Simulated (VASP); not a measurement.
Crystal: BeTe.

```xyz
2
Lattice="0.0000 2.7700 2.7700 2.7700 0.0000 2.7700 2.7700 2.7700 0.0000" Properties=species:S:1:pos:R:3 pbc="T T T"
Be    0.0000    0.0000    0.0000
Te    1.3850    1.3850    1.3850
```

| Item | Value |
| --- | --- |
| Program | VASP 6.6.1 |
| Task | relaxation of cell and atoms |
| Functional | PBEsol |
| Potentials or basis | VASP PAW PBE potentials, release 64 (Be, Te) |
| Cutoff | 600 eV |
| k mesh | 8 × 8 × 8 |
| Occupations | gaussian, width 0.03 eV |
| Spin | no spin polarisation |

At the start: pressure 2.5 GPa; volume 21.25 Å³/atom.

Question: Where does the relaxation end?

Answer: Over 3 steps the energy falls by 6.5 meV/atom and the volume is 22.10 Å³/atom (+4.0 %); space group F-43m (No. 216, to 0.05 Å).

Step by step:
```tsv
step	energy change (eV)	largest force (eV/Å)	pressure (GPa)	volume (Å³)
1	0.0000	0.0000	2.54	42.51
2	-0.0122	0.0000	-0.55	44.61
3	-0.0129	0.0000	0.00	44.19
```

Final structure:
```xyz
2
Lattice="0.0000 2.8061 2.8061 2.8061 0.0000 2.8061 2.8061 2.8061 0.0000" Properties=species:S:1:pos:R:3 pbc="T T T"
Be    0.0000    0.0000    0.0000
Te    1.4031    1.4031    1.4031
```

Caveat: the PAW data sets were made with another functional, which shifts forces and pressure a little.

Timing: the PBEsol cell relaxation behind this (2 atoms in its input) took 6.1 s (wall time) on 8 MPI ranks of Intel Xeon 6975P-C (Granite Rapids). Launch command: `mpirun -np 8 vasp_std > vasp.out`. The host was shared with other jobs.
